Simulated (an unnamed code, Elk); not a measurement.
## Band table of GaSb

```yaml
crystal:
  lattice:
    - [0.00000, 3.05900, 3.05900]
    - [3.05900, 0.00000, 3.05900]
    - [3.05900, 3.05900, 0.00000]
  atoms:
    - { symbol: Ga, position: [0.00000, 0.00000, 0.00000] }
    - { symbol: Sb, position: [0.75000, 0.75000, 0.75000] }
```

Atom numbers follow the list: Ga1, Sb2.

The cell is COD entry 9008847, as deposited and not checked against the literature; nothing was relaxed. It differs from other determinations.

Spin–orbit coupling is left out, though it moves levels of the heavy atoms by tenths of an eV or more.

Method: Elk 11.2.3 with local patches, DFT, PBE, all-electron APW+lo, Dirac cores, scalar-relativistic bands.

Settings: a Γ-centred 8×8×8 k mesh, Fermi–Dirac smearing of 0.0272 eV, R·Kmax = 8 on the mean sphere radius, lmax = 10, no spin polarisation; the unnamed code's LAPW agrees with Elk's plain run of this crystal within 0.15 eV in the gap (where the two part, Elk's levels and gaps are left out).

Path points, in fractions of the reciprocal vectors: Γ (0.000, 0.000, 0.000), X (-0.500, -0.500, 0.000), U (-0.375, -0.375, 0.250), K (-0.375, 0.000, 0.375), L (0.000, 0.000, 0.500), W (-0.500, -0.250, 0.250). Levels in eV from the valence-band top; bands 6 to 24, counted from the lowest band of the run. The gap is 0.03 eV, direct at Γ (so small a gap may close at points that the mesh and path miss).

```
# k(1/Å) point b6 b7 b8 b9 b10 b11 b12 b13 b14 b15 b16 b17 b18 b19 b20 b21 b22 b23 b24
0.000 Γ -14.97 -14.97 -14.97 -14.92 -14.92 -11.48 0.00 0.00 0.00 0.03 2.78 2.78 2.78 5.85 8.76 8.76 9.56 9.56 9.56
0.049 - -14.97 -14.97 -14.97 -14.92 -14.92 -11.47 -0.38 -0.03 -0.03 0.41 2.76 2.82 2.82 5.89 8.54 8.76 9.58 9.58 9.75
0.098 - -14.97 -14.97 -14.97 -14.92 -14.92 -11.45 -0.78 -0.13 -0.13 0.78 2.69 2.95 2.95 6.03 8.15 8.79 9.63 9.63 10.07
0.147 - -14.97 -14.97 -14.97 -14.92 -14.92 -11.41 -1.17 -0.27 -0.27 1.14 2.59 3.14 3.14 6.24 7.72 8.82 9.71 9.71 10.36
0.196 - -14.97 -14.97 -14.97 -14.92 -14.92 -11.35 -1.57 -0.44 -0.44 1.45 2.50 3.38 3.38 6.52 7.31 8.88 9.83 9.83 10.62
0.245 - -14.98 -14.97 -14.97 -14.92 -14.92 -11.28 -1.96 -0.63 -0.63 1.66 2.47 3.66 3.66 6.81 6.97 8.95 9.98 9.98 10.85
0.293 - -14.98 -14.96 -14.96 -14.92 -14.92 -11.20 -2.36 -0.83 -0.83 1.72 2.54 3.97 3.97 6.62 7.22 9.03 10.16 10.16 11.07
0.342 - -14.98 -14.96 -14.96 -14.92 -14.92 -11.10 -2.74 -1.02 -1.02 1.67 2.68 4.29 4.29 6.40 7.61 9.13 10.37 10.37 11.29
0.391 - -14.99 -14.96 -14.96 -14.92 -14.92 -10.98 -3.12 -1.22 -1.22 1.56 2.79 4.63 4.63 6.28 8.03 9.24 10.62 10.62 11.52
0.440 - -14.99 -14.96 -14.96 -14.92 -14.92 -10.86 -3.50 -1.40 -1.40 1.44 2.83 4.98 4.98 6.29 8.47 9.38 10.90 10.90 11.76
0.489 - -14.99 -14.96 -14.96 -14.93 -14.92 -10.72 -3.87 -1.58 -1.58 1.32 2.78 5.34 5.34 6.42 8.92 9.52 11.22 11.22 12.03
0.538 - -15.00 -14.96 -14.96 -14.93 -14.92 -10.56 -4.24 -1.74 -1.74 1.21 2.66 5.71 5.71 6.65 9.38 9.68 11.57 11.57 12.33
0.587 - -15.00 -14.95 -14.95 -14.93 -14.92 -10.40 -4.60 -1.90 -1.90 1.12 2.50 6.07 6.07 6.95 9.83 9.86 11.95 11.95 12.65
0.636 - -15.00 -14.95 -14.95 -14.93 -14.92 -10.23 -4.94 -2.03 -2.03 1.04 2.32 6.44 6.44 7.30 10.05 10.27 12.36 12.36 13.00
0.685 - -15.01 -14.95 -14.95 -14.93 -14.92 -10.04 -5.28 -2.16 -2.16 0.98 2.13 6.81 6.81 7.67 10.26 10.68 12.80 12.80 13.39
0.734 - -15.01 -14.95 -14.95 -14.93 -14.92 -9.86 -5.60 -2.27 -2.27 0.93 1.95 7.18 7.18 8.07 10.49 11.02 13.23 13.23 13.61
0.782 - -15.01 -14.94 -14.94 -14.93 -14.92 -9.67 -5.91 -2.36 -2.36 0.90 1.77 7.54 7.54 8.47 10.73 11.26 13.05 13.05 13.83
0.831 - -15.01 -14.94 -14.94 -14.93 -14.92 -9.48 -6.18 -2.43 -2.43 0.88 1.62 7.88 7.88 8.88 10.99 11.36 12.62 12.62 13.64
0.880 - -15.01 -14.94 -14.94 -14.93 -14.91 -9.31 -6.43 -2.49 -2.49 0.88 1.48 8.20 8.20 9.27 11.26 11.33 12.24 12.24 13.25
0.929 - -15.01 -14.94 -14.94 -14.93 -14.91 -9.16 -6.63 -2.54 -2.54 0.89 1.37 8.47 8.47 9.64 11.18 11.55 11.92 11.92 12.88
0.978 - -15.01 -14.94 -14.94 -14.93 -14.91 -9.06 -6.76 -2.56 -2.56 0.91 1.29 8.66 8.66 9.96 10.99 11.70 11.70 11.86 12.52
1.027 X -15.01 -14.94 -14.94 -14.93 -14.91 -9.03 -6.80 -2.57 -2.57 0.92 1.27 8.73 8.73 10.11 10.87 11.62 11.62 12.18 12.18
1.072 - -15.01 -14.94 -14.94 -14.93 -14.91 -9.03 -6.80 -2.61 -2.56 0.95 1.30 8.64 8.67 10.07 10.82 11.41 11.81 12.23 12.40
1.118 - -15.01 -14.94 -14.94 -14.93 -14.91 -9.03 -6.79 -2.71 -2.55 1.03 1.43 8.43 8.53 9.86 10.88 11.05 12.17 12.39 12.77
1.163 - -15.01 -14.94 -14.94 -14.93 -14.91 -9.02 -6.78 -2.86 -2.52 1.09 1.67 8.16 8.32 9.52 10.68 11.09 12.59 12.62 13.17
1.209 - -15.01 -14.94 -14.94 -14.93 -14.92 -9.02 -6.76 -3.03 -2.47 1.15 2.01 7.85 8.06 9.13 10.31 11.36 12.91 12.98 13.57
1.254 - -15.01 -14.94 -14.94 -14.93 -14.92 -9.03 -6.74 -3.21 -2.42 1.21 2.42 7.54 7.77 8.73 9.96 11.65 13.22 13.27 13.97
1.299 - -15.01 -14.95 -14.94 -14.93 -14.92 -9.04 -6.71 -3.36 -2.35 1.27 2.88 7.22 7.46 8.34 9.61 11.91 13.38 13.56 14.35
1.345 - -15.01 -14.95 -14.94 -14.93 -14.92 -9.06 -6.67 -3.50 -2.28 1.34 3.37 6.92 7.15 7.96 9.28 12.12 13.26 13.89 14.40
1.390 U -15.01 -14.95 -14.95 -14.93 -14.92 -9.09 -6.62 -3.60 -2.19 1.42 3.89 6.63 6.84 7.59 8.97 12.26 13.01 14.23 14.23
1.438 - -15.01 -14.95 -14.95 -14.93 -14.92 -9.11 -6.60 -3.62 -2.19 1.50 4.05 6.42 6.63 7.63 8.96 12.23 12.89 14.14 14.28
1.487 - -15.01 -14.95 -14.95 -14.93 -14.92 -9.12 -6.58 -3.62 -2.25 1.69 4.23 5.97 6.43 7.79 9.11 12.11 12.69 14.08 14.28
1.535 - -15.01 -14.95 -14.95 -14.93 -14.92 -9.14 -6.56 -3.60 -2.34 1.96 4.39 5.48 6.22 7.93 9.38 11.94 12.41 14.12 14.28
1.584 - -15.01 -14.95 -14.95 -14.93 -14.92 -9.15 -6.54 -3.56 -2.44 2.30 4.47 5.07 6.00 8.03 9.74 11.73 12.09 14.20 14.33
1.632 - -15.01 -14.95 -14.95 -14.92 -14.92 -9.16 -6.52 -3.53 -2.53 2.68 4.24 4.99 5.78 8.10 10.15 11.43 11.88 14.22 14.49
1.680 - -15.01 -14.95 -14.94 -14.92 -14.92 -9.16 -6.51 -3.51 -2.59 3.02 3.88 5.09 5.62 8.13 10.56 11.04 11.78 14.22 14.65
1.729 - -15.01 -14.95 -14.94 -14.92 -14.92 -9.16 -6.51 -3.51 -2.59 3.02 3.88 5.09 5.62 8.13 10.56 11.04 11.78 14.22 14.65
1.777 - -15.01 -14.95 -14.95 -14.92 -14.92 -9.16 -6.52 -3.53 -2.53 2.68 4.24 4.99 5.78 8.10 10.15 11.43 11.88 14.22 14.49
1.825 - -15.01 -14.95 -14.95 -14.93 -14.92 -9.15 -6.54 -3.56 -2.44 2.30 4.47 5.07 6.00 8.03 9.74 11.73 12.09 14.20 14.33
1.874 - -15.01 -14.95 -14.95 -14.93 -14.92 -9.14 -6.56 -3.60 -2.34 1.96 4.39 5.48 6.22 7.93 9.38 11.94 12.41 14.12 14.28
1.922 - -15.01 -14.95 -14.95 -14.93 -14.92 -9.12 -6.58 -3.62 -2.25 1.69 4.23 5.97 6.43 7.79 9.11 12.11 12.69 14.08 14.28
1.971 - -15.01 -14.95 -14.95 -14.93 -14.92 -9.11 -6.60 -3.62 -2.19 1.50 4.05 6.42 6.63 7.63 8.96 12.23 12.89 14.14 14.28
2.019 K -15.01 -14.95 -14.95 -14.93 -14.92 -9.09 -6.62 -3.60 -2.19 1.42 3.89 6.63 6.84 7.59 8.97 12.26 13.01 14.23 14.23
2.069 - -15.01 -14.95 -14.95 -14.93 -14.92 -9.15 -6.55 -3.68 -2.08 1.51 4.46 6.34 6.50 7.21 8.64 12.29 12.70 14.15 14.58
2.118 - -15.01 -14.95 -14.95 -14.92 -14.92 -9.23 -6.46 -3.70 -1.97 1.60 4.98 6.12 6.17 6.86 8.34 12.19 12.37 14.17 14.93
2.168 - -15.00 -14.95 -14.95 -14.92 -14.92 -9.34 -6.34 -3.69 -1.84 1.69 5.29 5.85 6.03 6.65 8.06 11.98 12.06 14.20 15.27
2.217 - -15.00 -14.95 -14.95 -14.92 -14.92 -9.46 -6.20 -3.63 -1.71 1.78 5.26 5.54 5.92 6.87 7.80 11.72 11.78 14.08 15.60
2.267 - -15.00 -14.95 -14.95 -14.92 -14.92 -9.60 -6.03 -3.54 -1.57 1.87 5.11 5.24 5.66 7.40 7.57 11.46 11.49 13.71 15.80
2.316 - -15.00 -14.95 -14.95 -14.92 -14.92 -9.76 -5.83 -3.41 -1.42 1.94 4.94 4.96 5.39 7.37 7.98 11.17 11.25 13.19 15.43
2.366 - -15.00 -14.96 -14.95 -14.92 -14.92 -9.92 -5.60 -3.25 -1.27 1.99 4.70 4.78 5.15 7.19 8.50 10.83 11.14 12.62 14.81
2.415 - -15.00 -14.96 -14.95 -14.92 -14.92 -10.08 -5.35 -3.06 -1.13 2.02 4.45 4.60 4.98 7.05 8.87 10.45 11.20 12.10 14.19
2.465 - -14.99 -14.96 -14.95 -14.92 -14.92 -10.25 -5.08 -2.85 -0.98 2.02 4.21 4.40 4.89 6.94 9.00 10.02 11.49 11.65 13.61
2.514 - -14.99 -14.96 -14.96 -14.92 -14.92 -10.41 -4.78 -2.62 -0.84 1.99 4.00 4.18 4.86 6.86 8.93 9.55 11.26 11.90 13.18
2.564 - -14.99 -14.96 -14.96 -14.92 -14.92 -10.57 -4.46 -2.38 -0.70 1.94 3.80 3.97 4.86 6.83 8.73 9.09 10.96 11.94 13.28
2.613 - -14.99 -14.96 -14.96 -14.92 -14.92 -10.72 -4.12 -2.12 -0.58 1.87 3.62 3.77 4.85 6.83 8.45 8.67 10.71 11.60 13.88
2.663 - -14.99 -14.96 -14.96 -14.92 -14.92 -10.85 -3.76 -1.84 -0.46 1.78 3.46 3.59 4.81 6.87 8.14 8.32 10.50 11.19 14.05
2.712 - -14.98 -14.96 -14.96 -14.92 -14.92 -10.98 -3.38 -1.56 -0.36 1.69 3.31 3.43 4.69 6.96 7.85 8.03 10.32 10.82 13.41
2.762 - -14.98 -14.97 -14.96 -14.92 -14.92 -11.09 -2.98 -1.28 -0.27 1.58 3.19 3.28 4.47 7.08 7.54 7.87 10.17 10.50 12.80
2.811 - -14.98 -14.97 -14.96 -14.92 -14.92 -11.19 -2.57 -1.01 -0.19 1.47 3.08 3.15 4.18 7.20 7.25 7.87 10.03 10.23 12.22
2.861 - -14.98 -14.97 -14.97 -14.92 -14.92 -11.28 -2.15 -0.74 -0.13 1.34 2.99 3.04 3.84 6.86 7.46 7.98 9.92 10.01 11.65
2.910 - -14.97 -14.97 -14.97 -14.92 -14.92 -11.35 -1.71 -0.50 -0.08 1.18 2.91 2.95 3.50 6.53 7.71 8.15 9.82 9.84 11.12
2.960 - -14.97 -14.97 -14.97 -14.92 -14.92 -11.40 -1.27 -0.30 -0.05 0.98 2.85 2.88 3.19 6.26 7.99 8.35 9.72 9.73 10.61
3.009 - -14.97 -14.97 -14.97 -14.92 -14.92 -11.44 -0.83 -0.14 -0.02 0.72 2.81 2.82 2.97 6.04 8.30 8.55 9.63 9.65 10.15
3.059 - -14.97 -14.97 -14.97 -14.92 -14.92 -11.47 -0.40 -0.03 -0.01 0.39 2.79 2.79 2.83 5.90 8.59 8.70 9.58 9.59 9.76
3.108 Γ -14.97 -14.97 -14.97 -14.92 -14.92 -11.48 0.00 0.00 0.00 0.03 2.78 2.78 2.78 5.85 8.76 8.76 9.56 9.56 9.56
3.155 - -14.97 -14.97 -14.97 -14.92 -14.92 -11.47 -0.38 -0.01 -0.01 0.37 2.80 2.80 2.80 5.89 8.65 8.65 9.52 9.69 9.69
3.202 - -14.97 -14.97 -14.97 -14.92 -14.92 -11.45 -0.80 -0.05 -0.05 0.66 2.85 2.85 2.87 6.02 8.45 8.45 9.42 9.98 9.98
3.249 - -14.97 -14.97 -14.97 -14.92 -14.92 -11.41 -1.23 -0.11 -0.11 0.87 2.93 2.93 3.01 6.21 8.23 8.23 9.27 10.33 10.33
3.296 - -14.97 -14.97 -14.97 -14.92 -14.92 -11.36 -1.68 -0.19 -0.19 0.99 3.04 3.04 3.23 6.47 8.03 8.03 9.12 10.72 10.72
3.342 - -14.97 -14.97 -14.97 -14.92 -14.92 -11.30 -2.12 -0.28 -0.28 1.04 3.16 3.16 3.51 6.74 7.87 7.87 9.00 11.13 11.13
3.389 - -14.98 -14.97 -14.97 -14.92 -14.92 -11.22 -2.56 -0.37 -0.37 1.03 3.28 3.28 3.84 7.01 7.74 7.74 8.94 11.57 11.57
3.436 - -14.98 -14.96 -14.96 -14.92 -14.92 -11.13 -2.99 -0.47 -0.47 0.98 3.40 3.40 4.21 7.20 7.65 7.65 9.00 12.04 12.04
3.483 - -14.98 -14.96 -14.96 -14.92 -14.92 -11.03 -3.41 -0.56 -0.56 0.92 3.51 3.51 4.60 7.29 7.62 7.62 9.22 12.52 12.52
3.530 - -14.98 -14.96 -14.96 -14.92 -14.92 -10.92 -3.82 -0.66 -0.66 0.85 3.61 3.61 5.01 7.27 7.65 7.65 9.58 13.02 13.02
3.576 - -14.98 -14.96 -14.96 -14.92 -14.92 -10.80 -4.22 -0.74 -0.74 0.77 3.68 3.68 5.42 7.21 7.73 7.73 10.02 13.54 13.54
3.623 - -14.99 -14.96 -14.96 -14.92 -14.92 -10.67 -4.59 -0.83 -0.83 0.70 3.73 3.73 5.84 7.13 7.87 7.87 10.49 14.06 14.06
3.670 - -14.99 -14.96 -14.96 -14.92 -14.92 -10.53 -4.95 -0.90 -0.90 0.64 3.77 3.77 6.24 7.08 8.06 8.06 10.94 14.40 14.40
3.717 - -14.99 -14.96 -14.96 -14.92 -14.92 -10.40 -5.28 -0.97 -0.97 0.58 3.78 3.78 6.54 7.13 8.30 8.30 11.30 13.92 13.92
3.764 - -14.99 -14.96 -14.96 -14.92 -14.92 -10.26 -5.58 -1.02 -1.02 0.53 3.79 3.79 6.63 7.42 8.58 8.58 11.49 13.36 13.36
3.810 - -14.99 -14.96 -14.96 -14.92 -14.92 -10.13 -5.84 -1.07 -1.07 0.48 3.78 3.78 6.61 7.84 8.90 8.90 11.45 12.83 12.83
3.857 - -15.00 -14.96 -14.96 -14.92 -14.92 -10.02 -6.05 -1.11 -1.11 0.45 3.78 3.78 6.57 8.29 9.23 9.23 11.20 12.32 12.32
3.904 - -15.00 -14.96 -14.96 -14.92 -14.92 -9.93 -6.22 -1.13 -1.13 0.43 3.77 3.77 6.54 8.75 9.58 9.58 10.85 11.86 11.86
3.951 - -15.00 -14.96 -14.96 -14.92 -14.92 -9.87 -6.32 -1.15 -1.15 0.41 3.76 3.76 6.52 9.18 9.88 9.88 10.46 11.48 11.48
3.998 L -15.00 -14.96 -14.96 -14.92 -14.92 -9.85 -6.36 -1.15 -1.15 0.41 3.76 3.76 6.51 9.41 10.02 10.02 10.25 11.32 11.32
4.046 - -15.00 -14.96 -14.96 -14.92 -14.92 -9.85 -6.36 -1.26 -1.17 0.51 3.74 3.79 6.56 9.30 9.80 9.99 10.43 11.39 11.48
4.095 - -15.00 -14.96 -14.96 -14.92 -14.92 -9.83 -6.35 -1.50 -1.21 0.76 3.68 3.88 6.68 9.05 9.47 9.96 10.63 11.59 11.85
4.143 - -15.00 -14.96 -14.96 -14.92 -14.92 -9.79 -6.34 -1.81 -1.28 1.06 3.60 4.04 6.84 8.73 9.16 9.98 10.75 11.92 12.31
4.191 - -15.00 -14.96 -14.95 -14.92 -14.92 -9.75 -6.33 -2.13 -1.38 1.38 3.53 4.26 6.95 8.40 8.95 10.01 10.82 12.32 12.81
4.240 - -15.00 -14.96 -14.95 -14.92 -14.92 -9.69 -6.33 -2.44 -1.50 1.67 3.47 4.54 6.95 8.06 8.95 10.07 10.87 12.75 13.34
4.288 - -15.00 -14.95 -14.95 -14.92 -14.92 -9.62 -6.32 -2.73 -1.64 1.94 3.44 4.88 6.80 7.71 9.17 10.14 10.90 13.19 13.88
4.337 - -15.00 -14.95 -14.95 -14.92 -14.92 -9.54 -6.33 -2.98 -1.80 2.19 3.44 5.24 6.57 7.40 9.55 10.23 10.93 13.61 14.43
4.385 - -15.00 -14.95 -14.95 -14.92 -14.92 -9.46 -6.35 -3.19 -1.98 2.42 3.47 5.53 6.33 7.18 10.01 10.33 10.95 13.99 14.94
4.433 - -15.00 -14.95 -14.95 -14.92 -14.92 -9.37 -6.38 -3.34 -2.17 2.63 3.54 5.60 6.13 7.20 10.43 10.52 10.97 14.29 15.19
4.482 - -15.01 -14.95 -14.95 -14.92 -14.92 -9.28 -6.43 -3.45 -2.36 2.84 3.64 5.43 5.92 7.51 10.55 10.90 11.14 14.48 14.91
4.530 - -15.01 -14.95 -14.95 -14.92 -14.92 -9.19 -6.49 -3.50 -2.55 3.04 3.77 5.18 5.66 8.00 10.66 10.91 11.65 14.33 14.68
4.579 - -15.01 -14.95 -14.94 -14.93 -14.92 -9.11 -6.56 -3.50 -2.73 3.24 3.93 4.92 5.39 8.55 10.72 10.94 12.10 13.90 14.70
4.627 - -15.01 -14.95 -14.94 -14.93 -14.92 -9.04 -6.62 -3.46 -2.90 3.44 4.11 4.67 5.13 9.12 10.64 11.07 12.25 13.79 14.74
4.676 - -15.01 -14.95 -14.94 -14.93 -14.92 -9.00 -6.66 -3.39 -3.05 3.61 4.28 4.47 4.90 9.64 10.46 11.28 11.98 14.14 14.81
4.724 W -15.01 -14.95 -14.94 -14.93 -14.92 -8.98 -6.67 -3.34 -3.12 3.69 4.34 4.42 4.78 9.98 10.25 11.49 11.71 14.58 14.65
4.771 - -15.01 -14.95 -14.94 -14.93 -14.92 -8.99 -6.67 -3.33 -3.11 3.53 3.93 4.85 4.96 9.98 10.25 11.48 11.71 14.60 14.66
4.817 - -15.01 -14.95 -14.94 -14.93 -14.92 -8.99 -6.68 -3.29 -3.08 3.19 3.51 5.33 5.34 9.97 10.25 11.48 11.70 14.65 14.72
4.864 - -15.01 -14.95 -14.94 -14.93 -14.92 -8.99 -6.70 -3.23 -3.04 2.82 3.10 5.78 5.81 9.97 10.25 11.47 11.69 14.73 14.80
4.911 - -15.01 -14.95 -14.94 -14.93 -14.92 -9.00 -6.71 -3.15 -2.98 2.45 2.72 6.26 6.31 9.96 10.26 11.46 11.68 14.77 14.81
4.957 - -15.01 -14.95 -14.94 -14.93 -14.92 -9.00 -6.73 -3.05 -2.91 2.10 2.38 6.74 6.80 9.95 10.27 11.45 11.66 14.57 14.59
5.004 - -15.01 -14.94 -14.94 -14.93 -14.92 -9.01 -6.75 -2.94 -2.83 1.78 2.06 7.22 7.28 9.95 10.31 11.44 11.65 14.18 14.19
5.051 - -15.01 -14.94 -14.94 -14.93 -14.92 -9.02 -6.77 -2.83 -2.76 1.49 1.79 7.67 7.74 9.96 10.37 11.44 11.64 13.69 13.71
5.097 - -15.02 -14.94 -14.94 -14.93 -14.92 -9.02 -6.78 -2.73 -2.68 1.25 1.57 8.09 8.14 9.99 10.46 11.46 11.63 13.19 13.21
5.144 - -15.02 -14.94 -14.94 -14.93 -14.91 -9.02 -6.79 -2.65 -2.62 1.07 1.40 8.43 8.46 10.03 10.61 11.50 11.62 12.72 12.74
5.191 - -15.01 -14.94 -14.94 -14.93 -14.91 -9.03 -6.80 -2.59 -2.58 0.96 1.30 8.65 8.66 10.09 10.78 11.57 11.62 12.35 12.35
5.237 X -15.01 -14.94 -14.94 -14.93 -14.91 -9.03 -6.80 -2.57 -2.57 0.92 1.27 8.73 8.73 10.11 10.87 11.62 11.62 12.18 12.18
```

Wall times with 2 atoms in the input: unnamed code, 41 s on one thread of Arm Neoverse V2. Each time covers all that its run computed. The hosts were shared with other jobs. The unnamed code was a development build.
